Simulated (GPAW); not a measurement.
Crystal: SnO2 (Cassiterite).

```
CELL_PARAMETERS angstrom
4.73800 0.00000 0.00000
0.00000 4.73800 0.00000
0.00000 0.00000 3.18650
ATOMIC_POSITIONS crystal
Sn 0.50000 0.50000 0.50000
Sn 0.00000 0.00000 0.00000
O 0.80710 0.19290 0.50000
O 0.69290 0.69290 0.00000
O 0.19290 0.80710 0.50000
O 0.30710 0.30710 0.00000
```

```yaml
Program: GPAW 26.7.0
Task: relaxation of cell and atoms
Functional: BLYP
Potentials_or_basis: PAW data sets generated in the run's folder for this functional
Cutoff: 800 eV
Basis: pw
k_mesh: 4 × 4 × 5
Occupations: fermi-dirac, width 0.05 eV
Spin: no spin polarisation
```

At the start: pressure 14.0 GPa; volume 11.92 Å³/atom.

Q: How do energy, volume and symmetry change on relaxing?

A: Over 9 steps the energy falls by 36.8 meV/atom and the volume is 12.77 Å³/atom (+7.1 %); space group P4_2/mnm (No. 136, to 0.05 Å).

Step by step:
| step | energy change (eV) | largest force (eV/Å) | pressure (GPa) | volume (Å³) |
| --- | --- | --- | --- | --- |
| 1 | 0.0000 | 0.2979 | 14.03 | 71.53 |
| 2 | -0.0488 | 0.1666 | 12.15 | 72.07 |
| 3 | -0.1941 | 0.3161 | 2.81 | 75.27 |
| 4 | -0.2063 | 0.2954 | 1.16 | 75.98 |
| 5 | -0.2165 | 0.1655 | -0.22 | 76.67 |
| 6 | -0.2196 | 0.0452 | -0.32 | 76.80 |
| 7 | -0.2201 | 0.0079 | -0.07 | 76.72 |
| 8 | -0.2202 | 0.0188 | 0.07 | 76.67 |
| 9 | -0.2205 | 0.0306 | 0.29 | 76.60 |

Final structure:
```yaml
crystal:
  lattice:
    - [4.84658, 0.00000, 0.00000]
    - [0.00000, 4.84658, 0.00000]
    - [0.00000, 0.00000, 3.26109]
  atoms:
    - { symbol: Sn, position: [0.50000, 0.50000, 0.50000] }
    - { symbol: Sn, position: [0.00000, 0.00000, 0.00000] }
    - { symbol: O, position: [0.80700, 0.19300, 0.50000] }
    - { symbol: O, position: [0.69300, 0.69300, 0.00000] }
    - { symbol: O, position: [0.19300, 0.80700, 0.50000] }
    - { symbol: O, position: [0.30700, 0.30700, 0.00000] }
```

Caveat: the k mesh is coarse; the real-space grid changes only in steps as the cell moves.

Run time: the BLYP cell relaxation behind this (6 atoms in its input) took 2.9 min (wall time) on one thread of AMD EPYC 9R45 (Zen 5). The host was shared with other jobs.
